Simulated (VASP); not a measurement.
# Ti2O (P-3m1) in VASP: single point with PBE

Aim: the single point of Ti2O with PBE.

All numbers are computed with VASP 6.6.1; they aren't measurements. Logs are shortened: lines on timing, memory, paths and dates and some standing lists are left out, and cuts for length are marked.

### 1 Starting point

Symmetry: P-3m1, No. 164, trigonal system. The conventional cell has a = 2.979 Å, b = 2.979 Å, c = 4.805 Å, α = 90.00°, β = 90.00°, γ = 120.00°. Around Ti (site symmetry 3m) lie 3 O at 2.14 Å. O (site symmetry -3m) has 6 Ti at 2.14 Å as nearest neighbours.

### 2 Single point, PBE

INCAR

```
PREC = Accurate
ENCUT = 520
EDIFF = 1E-7
ISMEAR = 0
SIGMA = 0.1
LREAL = False
LASPH = True
NELM = 100
ALGO = Fast
ISIF = 2
LWAVE = False
LCHARG = False
GGA = PE
NBANDS = 22
```

KPOINTS

```
regular mesh
0
Gamma
  18 18 10
```

POSCAR

```
Ti2O
1.0
    2.9790012651      0.0000000000      0.0000000000
   -1.4895006325      2.5798907735      0.0000000000
    0.0000000000      0.0000000000      4.8050218995
Ti O
2 1
Direct
    0.6666666667      0.3333333333      0.2661597102
    0.3333333333      0.6666666667      0.7338402898
    0.0000000000      0.0000000000      0.0000000000
```

Potentials or basis: VASP PAW PBE potentials, release 64 (Ti_sv, O).

Command:

```bash
$ cat potpaw_PBE.64/Ti_sv/POTCAR potpaw_PBE.64/O/POTCAR > POTCAR
$ mpirun -np 1 vasp_std > vasp.out
```

OUTCAR:

```text
PREC = Accurate
   ENCUT = 520
   EDIFF = 1E-7
   ISMEAR = 0
   LREAL = False
   LASPH = True
   NELM = 100
   ISIF = 2
   GGA = PE

 ion  position               nearest neighbor table
   1  0.667  0.333  0.266-   3 2.14   3 2.14   3 2.14   2 2.83   2 2.83   2 2.83
   2  0.333  0.667  0.734-   3 2.14   3 2.14   3 2.14   1 2.83   1 2.83   1 2.83
   3  0.000  0.000  0.000-   1 2.14   2 2.14   2 2.14   1 2.14   1 2.14   2 2.14

  LATTYP: Found a hexagonal cell.
 ALAT       =     2.9790012651
 C/A-ratio  =     1.6129640346

  Lattice vectors:

 A1 = (   2.9790012651,   0.0000000000,   0.0000000000)
 A2 = (  -1.4895006325,   2.5798907735,   0.0000000000)
 A3 = (   0.0000000000,   0.0000000000,   4.8050218995)

Analysis of symmetry for initial positions (statically):
=====================================================================
 Subroutine PRICEL returns:
 Original cell was already a primitive cell.

 Routine SETGRP: Setting up the symmetry group for a
 hexagonal supercell.

 Subroutine GETGRP returns: Found 12 space group operations
 (whereof 12 operations were pure point group operations)
 out of a pool of 24 trial point group operations.

The static configuration has the point symmetry D_3d.

Analysis of symmetry for dynamics (positions and initial velocities):
=====================================================================
 Subroutine PRICEL returns:
 Original cell was already a primitive cell.

 Routine SETGRP: Setting up the symmetry group for a
 hexagonal supercell.

 Subroutine GETGRP returns: Found 12 space group operations
 (whereof 12 operations were pure point group operations)
 out of a pool of 24 trial point group operations.

The dynamic configuration has the point symmetry D_3d.

 Subroutine INISYM returns: Found 12 space group operations
 (whereof 12 operations are pure point group operations),
 and found     1 'primitive' translations

----------------------------------------------------------------------------------------

                                     Primitive cell

  volume of cell :      36.9290

  direct lattice vectors                    reciprocal lattice vectors
     2.979001265  0.000000000  0.000000000     0.335682973  0.193806655  0.000000000
    -1.489500632  2.579890773  0.000000000     0.000000000  0.387613309  0.000000000
     0.000000000  0.000000000  4.805021899     0.000000000  0.000000000  0.208115597

  length of vectors
[... 83 lines left out ...]
   NELM   =    100;   NELMIN=  2; NELMDL= -5     # of ELM steps
   EDIFF  = 0.1E-06   stopping-criterion for ELM
   LREAL  =      F    real-space projection
   EDIFFG = 0.1E-05   stopping-criterion for IOM
   NSW    =      0    number of steps for IOM
   IBRION =     -1    ionic relax: 0-MD 1-quasi-New 2-CG
   NFREE  =      0    steps in history (QN), initial steepest desc. (CG)
   ISIF   =      2    stress and relaxation
   ISYM   =      2    0-nonsym 1-usesym 2-fastsym
   POTIM  = 0.5000    time-step for ionic-motion
   TEBEG  =    0.0;   TEEND  =   0.0 temperature during run
   PSTRESS=    0.0 pullay stress
   NELECT =      30.0000    total number of electrons
   NUPDOWN=      -1.0000    fix difference up-down
   EMIN   =  10.00;   EMAX   =-10.00  energy-range for DOS
   EFERMI =   0.00;   METHOD = LEGACY
   ISMEAR =     0;   SIGMA  =   0.10  broadening in eV -4-tet -1-fermi 0-gaus
   EFERMI_NEDOS =   21; number of points for ismear=-14 and -15
   IALGO  =     68    algorithm
   IMIX   =      4    mixing-type and parameters
     AMIX     =   0.40;   BMIX     =  1.00
     AMIX_MAG =   1.60;   BMIX_MAG =  1.00
  volume/ion in A,a.u.               =      12.31        83.07
  Fermi-wavevector in a.u.,A,eV,Ry     =   1.527541  2.886633 31.747570  2.333381
  Thomas-Fermi vector in A             =   2.635423
   LORBIT       =      0    0 simple, 1 ext, 2 COOP (PROOUT), +10 PAW based schemes
   GGA     = PE    functional components
   LHFCALC =     F    Hartree Fock is set to
   AEXX    =    0.0000 exact exchange contribution
   IVDW    =     0    specifies the selected vdW correction
   LEPSILON=     F    determine dielectric tensor
   LRPA    =     F    only Hartree local field effects (RPA)
 non-spin polarized calculation
 RMM-DIIS sequential band-by-band and
 Gauss-broadening in eV      SIGMA  =   0.10
  energy-cutoff  :      520.00
  volume of cell :       36.93
 maximum number of plane-waves:      1026
 NGX is ok and might be reduce to    24
   NGX = 11   NGY = 11   NGZ = 17

 number of electron      30.0000003 magnetization

 Free energy of the ion-electron system (eV)
  ---------------------------------------------------
  ext. energy  EPLUGINS =         0.00000000
  ---------------------------------------------------
  free energy    TOTEN  =       -26.05994168 eV

  energy without entropy =      -26.05444384  energy(sigma->0) =      -26.05719276

 E-fermi :   9.7413     XC(G=0): -12.2085

 val. band max:        9.7290017840   @ k =   0.2222   0.1111   0.3000
 cond. band min:       9.7503550352   @ k =   0.3333   0.1667   0.4000
 fundamental gap:      0.0213532511
 Fermi energy:         9.7413140548

 k-point     1 :       0.0000    0.0000    0.0000
  band No.  band energies     occupation
      1     -47.5231      2.00000
      2     -47.4061      2.00000
      3     -24.1414      2.00000
      4     -23.5366      2.00000
      5     -23.5366      2.00000
      6     -23.4560      2.00000
[... 589 lines left out ...]
     21      12.8188      0.00000
     22      12.9733      0.00000

 [... further k-points ...]

------------------------ aborting loop because EDIFF is reached ----------------------------------------

  FORCE on cell =-STRESS in cart. coord.  units (eV):
  Direction    XX          YY          ZZ          XY          YZ          ZX
  --------------------------------------------------------------------------------------
  -------------------------------------------------------------------------------------
  Total        0.0535551      0.0535551      0.0639913      0.0000000      0.0000000      0.0000000
  in kB        2.3235067      2.3235067      2.7762856      0.0000000      0.0000000      0.0000000
  external PRESSURE =       2.4744330 kB  Pullay stress =       0.0000000 kB

 VOLUME and BASIS-vectors are now :
 -----------------------------------------------------------------------------
  energy-cutoff  :      520.00
  volume of cell :       36.93
      direct lattice vectors                 reciprocal lattice vectors
     2.979001265  0.000000000  0.000000000     0.335682973  0.193806655  0.000000000
    -1.489500632  2.579890773  0.000000000     0.000000000  0.387613309  0.000000000
     0.000000000  0.000000000  4.805021899     0.000000000  0.000000000  0.208115597

 POSITION                                       TOTAL-FORCE (eV/Angst)
 -----------------------------------------------------------------------------------
      1.48950      0.85996      1.27890        -0.000000      0.000000      0.043032
     -0.00000      1.71993      3.52612         0.000000     -0.000000     -0.043032
      0.00000      0.00000      0.00000        -0.000000      0.000000      0.000000
 -----------------------------------------------------------------------------------
    total drift:                                0.000000     -0.000000      0.000000

  FREE ENERGIE OF THE ION-ELECTRON SYSTEM (eV)
  ---------------------------------------------------
  free  energy   TOTEN  =       -26.0599416751 eV

  energy  without entropy=      -26.0544438383  energy(sigma->0) =      -26.05719276
```

OSZICAR:

```text
N       E                     dE             d eps       ncg     rms          rms(c)
DAV:   1     0.346224448652E+03    0.34622E+03   -0.15327E+04 14552   0.171E+03
DAV:   2     0.121112152994E+02   -0.33411E+03   -0.31943E+03 15312   0.481E+02
DAV:   3    -0.273022860541E+02   -0.39414E+02   -0.38545E+02 22594   0.146E+02
[... 42 lines left out ...]
RMM:  46    -0.260599412993E+02   -0.12691E-06   -0.15854E-06 16639   0.520E-03    0.394E-04
RMM:  47    -0.260599414284E+02   -0.12913E-06   -0.14743E-06 16616   0.480E-03    0.361E-04
RMM:  48    -0.260599415242E+02   -0.95781E-07   -0.10878E-06 15955   0.439E-03    0.432E-04
RMM:  49    -0.260599416112E+02   -0.87025E-07   -0.10022E-06 16006   0.412E-03    0.355E-04
RMM:  50    -0.260599416751E+02   -0.63862E-07   -0.78089E-07 16542   0.389E-03
   1 F= -.26059942E+02 E0= -.26057193E+02  d E =-.549784E-02
```

It took 17 min on 1 thread of Intel Xeon Platinum 8488C (Sapphire Rapids), shared host; peak memory 0.34 GiB.

What came out:

```yaml
Free_energy: -26.0599 eV
Pressure: 0.2 GPa
Largest_force: 0.043 eV/Å
Band_gap_on_the_k_mesh: none (metal or under the smearing width)
```

Forces on the atoms (eV/Å):
```
Ti   0.000  0.000  0.043
Ti   0.000  0.000 -0.043
O    0.000  0.000  0.000
```

Caveat: semilocal functionals often make such compounds metallic where correlation or magnetic order opens a gap, which also shifts bond lengths.
